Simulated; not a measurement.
Runs of the program on CuO. The typed cell holds 4 atoms: a = 2.880 Å, b = 2.880 Å, c = 5.176 Å, α = 89.81°, β = 89.81°, γ = 89.22°. The cell comes from a database or a generator and needn't be the stable form of this composition.

```tsv
task	level	potentials or basis	cell	cutoff (eV)	points for each segment of the path	gap on the mesh (eV)	pressure (GPa)	largest force (eV/Å)
band structure	PBE	PseudoDojo stringent (PBE files)	as given	1415	14	none	5.6	0.01
relaxation of cell and atoms	revPBE	built-in PAW	relaxed	420	-	none	0.0	-
band structure	PBE	built-in PAW earlier set	as given	930	14	none	(a)	0.01
band structure	PBE	SPMS NC	as given	1034	14	none	6.1	0.01
band structure	PBE	PseudoDojo standard (PBE files)	as given	1252	14	none	5.6	0.01
```

Alike in all rows: no spin polarisation; k mesh 9 × 9 × 5; smearing fermi-dirac 0.05 eV.

**Question.** Fill in the values left out.

**Answer.** (a) 5.8.

Caveats: the run has no spin polarisation; semilocal functionals often make such compounds metallic where correlation or magnetic order opens a gap, which also shifts bond lengths; the plane-wave basis is chosen anew once the cell has moved, so the energies of steps on either side of that aren't comparable (some runs); the PAW data sets come from PBE, with cores solved anew for the run's functional, which leaves a small shift of forces and pressure (some runs).

A gap of «none» marks a metal or a gap under the smearing width.

Wall-clock times with 4 atoms in the input: PBE band structure (4 runs), 41 to 51 s each; revPBE cell relaxation, 64 s. They ran on 2 threads of Arm Neoverse V1. Launch command: `dft run input.yaml --threads 2 --pin off --max-ram 5632MiB --backend cpu --events-out ev --progress --plain --runs-dir out`. This isn't a like-for-like benchmark. The hosts were shared, so the times are rough. The program was a development build.
